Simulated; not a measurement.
MgGeP2:

```xyz
8
Lattice="-2.8796 2.8796 5.3120 2.8796 -2.8796 5.3120 2.8796 2.8796 -5.3120" Properties=species:S:1:pos:R:3 pbc="T T T"
Ge    0.0000    2.8796    2.6560
Ge    0.0000    0.0000    0.0000
P    -1.4398    1.6151    3.9840
P     4.3195    1.2645   -1.3280
P     1.2645    1.4398    1.3280
P     1.6151    1.4398    6.6400
Mg    2.8796    0.0000    2.6560
Mg    0.0000    0.0000    5.3120
```

The cell comes from a database or a generator and needn't be the stable form of this composition.

Base run:

```yaml
Program: an electronic-structure code
Functional: RPBE
Potentials_or_basis: built-in PAW
Cutoff: "420 eV (not typed: the program's choice for these potentials)"
k_mesh: 5 × 5 × 5
Occupations: fermi-dirac, width 0.05 eV
Spin: no spin polarisation
```

Its results: band gap on the k mesh 1.58 eV, direct; pressure 3.5 GPa; largest force 0.176 eV/Å.

The run is repeated on the same cell with these changes: functional from RPBE to revPBE. What comes out?

Band gap on the k mesh 1.55 eV, direct; pressure 3.1 GPa; largest force 0.163 eV/Å.

Caveats: the PAW data sets come from PBE, with cores solved anew for the run's functional, which leaves a small shift of forces and pressure.

Wall times with 8 atoms in the input: RPBE band structure, 6.5 s; revPBE band structure, 12 s. They ran on 4 threads of Intel Xeon Platinum 8559C (Emerald Rapids). The times give a sense of scale, and aren't a controlled comparison. The hosts were shared with other jobs. The program was a development build.
